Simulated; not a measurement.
# Al$_{3}$Cu$_{2}$: vibrational free energy, entropy and heat capacity

Method: DFT PBE, scalar-relativistic, plane waves, PAW. Settings: 420 eV plane-wave cutoff, Γ-centred 12×12×8 mesh, Fermi-Dirac smearing of 0.15 eV. No spin polarisation. Phonons by linear response, acoustic sum rule imposed.

Equilibrium structure at this level:
```
CELL_PARAMETERS angstrom
4.14492 0.00000 0.00000
-2.07246 3.58961 0.00000
0.00000 0.00000 5.04735
ATOMIC_POSITIONS crystal
Al 0.00000 0.00000 0.00000
Al 0.33333 0.66667 0.35147
Al 0.66667 0.33333 0.64853
Cu 0.33333 0.66667 0.84073
Cu 0.66667 0.33333 0.15927
```

It was relaxed at this level from a Materials Project cell. In a metal, frequencies and elastic constants depend on the k mesh and the smearing, soft modes and shear constants most. The q mesh is coarse, so values between its points are rough.

Force constants from linear response on a 2×2×1 q mesh, interpolated to a fine mesh.

Phonon density of states, in bins of 5 cm⁻¹:
```json
{"bin centre (cm⁻¹)": "2.5", "share of modes (%)": "0.0"}
{"bin centre (cm⁻¹)": "7.5", "share of modes (%)": "0.0"}
{"bin centre (cm⁻¹)": "12.5", "share of modes (%)": "0.0"}
{"bin centre (cm⁻¹)": "17.5", "share of modes (%)": "0.1"}
{"bin centre (cm⁻¹)": "22.5", "share of modes (%)": "0.1"}
{"bin centre (cm⁻¹)": "27.5", "share of modes (%)": "0.2"}
{"bin centre (cm⁻¹)": "32.5", "share of modes (%)": "0.2"}
{"bin centre (cm⁻¹)": "37.5", "share of modes (%)": "0.4"}
{"bin centre (cm⁻¹)": "42.5", "share of modes (%)": "0.4"}
{"bin centre (cm⁻¹)": "47.5", "share of modes (%)": "0.4"}
{"bin centre (cm⁻¹)": "52.5", "share of modes (%)": "0.5"}
{"bin centre (cm⁻¹)": "57.5", "share of modes (%)": "0.6"}
{"bin centre (cm⁻¹)": "62.5", "share of modes (%)": "0.7"}
{"bin centre (cm⁻¹)": "67.5", "share of modes (%)": "0.8"}
{"bin centre (cm⁻¹)": "72.5", "share of modes (%)": "0.9"}
{"bin centre (cm⁻¹)": "77.5", "share of modes (%)": "1.1"}
{"bin centre (cm⁻¹)": "82.5", "share of modes (%)": "1.4"}
{"bin centre (cm⁻¹)": "87.5", "share of modes (%)": "1.8"}
{"bin centre (cm⁻¹)": "92.5", "share of modes (%)": "1.3"}
{"bin centre (cm⁻¹)": "97.5", "share of modes (%)": "1.1"}
{"bin centre (cm⁻¹)": "102.5", "share of modes (%)": "1.7"}
{"bin centre (cm⁻¹)": "107.5", "share of modes (%)": "1.8"}
{"bin centre (cm⁻¹)": "112.5", "share of modes (%)": "3.3"}
{"bin centre (cm⁻¹)": "117.5", "share of modes (%)": "5.6"}
{"bin centre (cm⁻¹)": "122.5", "share of modes (%)": "3.0"}
{"bin centre (cm⁻¹)": "127.5", "share of modes (%)": "2.9"}
{"bin centre (cm⁻¹)": "132.5", "share of modes (%)": "2.6"}
{"bin centre (cm⁻¹)": "137.5", "share of modes (%)": "1.7"}
{"bin centre (cm⁻¹)": "142.5", "share of modes (%)": "1.0"}
{"bin centre (cm⁻¹)": "147.5", "share of modes (%)": "0.8"}
{"bin centre (cm⁻¹)": "152.5", "share of modes (%)": "1.2"}
{"bin centre (cm⁻¹)": "157.5", "share of modes (%)": "1.2"}
{"bin centre (cm⁻¹)": "162.5", "share of modes (%)": "1.9"}
{"bin centre (cm⁻¹)": "167.5", "share of modes (%)": "3.8"}
{"bin centre (cm⁻¹)": "172.5", "share of modes (%)": "2.1"}
{"bin centre (cm⁻¹)": "177.5", "share of modes (%)": "0.5"}
{"bin centre (cm⁻¹)": "182.5", "share of modes (%)": "0.6"}
{"bin centre (cm⁻¹)": "187.5", "share of modes (%)": "1.4"}
{"bin centre (cm⁻¹)": "192.5", "share of modes (%)": "3.1"}
{"bin centre (cm⁻¹)": "197.5", "share of modes (%)": "2.6"}
{"bin centre (cm⁻¹)": "202.5", "share of modes (%)": "2.1"}
{"bin centre (cm⁻¹)": "207.5", "share of modes (%)": "1.9"}
{"bin centre (cm⁻¹)": "212.5", "share of modes (%)": "1.3"}
{"bin centre (cm⁻¹)": "217.5", "share of modes (%)": "0.5"}
{"bin centre (cm⁻¹)": "222.5", "share of modes (%)": "0.5"}
{"bin centre (cm⁻¹)": "227.5", "share of modes (%)": "0.6"}
{"bin centre (cm⁻¹)": "232.5", "share of modes (%)": "0.7"}
{"bin centre (cm⁻¹)": "237.5", "share of modes (%)": "1.0"}
{"bin centre (cm⁻¹)": "242.5", "share of modes (%)": "1.3"}
{"bin centre (cm⁻¹)": "247.5", "share of modes (%)": "1.4"}
{"bin centre (cm⁻¹)": "252.5", "share of modes (%)": "1.8"}
{"bin centre (cm⁻¹)": "257.5", "share of modes (%)": "2.2"}
{"bin centre (cm⁻¹)": "262.5", "share of modes (%)": "1.5"}
{"bin centre (cm⁻¹)": "267.5", "share of modes (%)": "1.0"}
{"bin centre (cm⁻¹)": "272.5", "share of modes (%)": "0.8"}
{"bin centre (cm⁻¹)": "277.5", "share of modes (%)": "0.5"}
{"bin centre (cm⁻¹)": "282.5", "share of modes (%)": "0.0"}
{"bin centre (cm⁻¹)": "287.5", "share of modes (%)": "0.0"}
{"bin centre (cm⁻¹)": "292.5", "share of modes (%)": "0.0"}
{"bin centre (cm⁻¹)": "297.5", "share of modes (%)": "0.0"}
{"bin centre (cm⁻¹)": "302.5", "share of modes (%)": "0.1"}
{"bin centre (cm⁻¹)": "307.5", "share of modes (%)": "3.4"}
{"bin centre (cm⁻¹)": "312.5", "share of modes (%)": "6.1"}
{"bin centre (cm⁻¹)": "317.5", "share of modes (%)": "5.9"}
{"bin centre (cm⁻¹)": "322.5", "share of modes (%)": "1.8"}
{"bin centre (cm⁻¹)": "327.5", "share of modes (%)": "1.7"}
{"bin centre (cm⁻¹)": "332.5", "share of modes (%)": "1.0"}
{"bin centre (cm⁻¹)": "337.5", "share of modes (%)": "2.1"}
{"bin centre (cm⁻¹)": "342.5", "share of modes (%)": "3.5"}
{"bin centre (cm⁻¹)": "347.5", "share of modes (%)": "1.0"}
```

Question: How much zero-point energy does an atom carry?

Answer: 37.5 meV.

Question: How large are the vibrational entropy and heat capacity at 300 K?

Answer: S = 3.59 k_B and C_V = 2.74 k_B per atom, 91 % of the Dulong–Petit value.

Question: Tabulate them against temperature.

Answer:
```
T (K)  F_vib (meV/atom)  S (k_B/atom)  C_V (k_B/atom)
  100              34.2          1.08            1.62
  200              18.3          2.53            2.48
  300              -8.3          3.59            2.74
  400             -42.9          4.40            2.85
  500             -83.7          5.04            2.90
  600            -129.5          5.57            2.93
  700            -179.5          6.03            2.95
  800            -233.2          6.42            2.96
  900            -290.0          6.77            2.97
 1000            -349.7          7.08            2.97
```

Timing: the PBE phonon run behind this took 13 min on one thread of Intel Xeon Platinum 8488C (Sapphire Rapids), with a peak memory of 1.7 GiB. Launch command: `dft run input.yaml --threads 1 --pin off --max-ram 2560MiB --backend cpu --events-out ev --progress --plain --runs-dir out`. The host was shared, so the time is rough. The program was a development build.
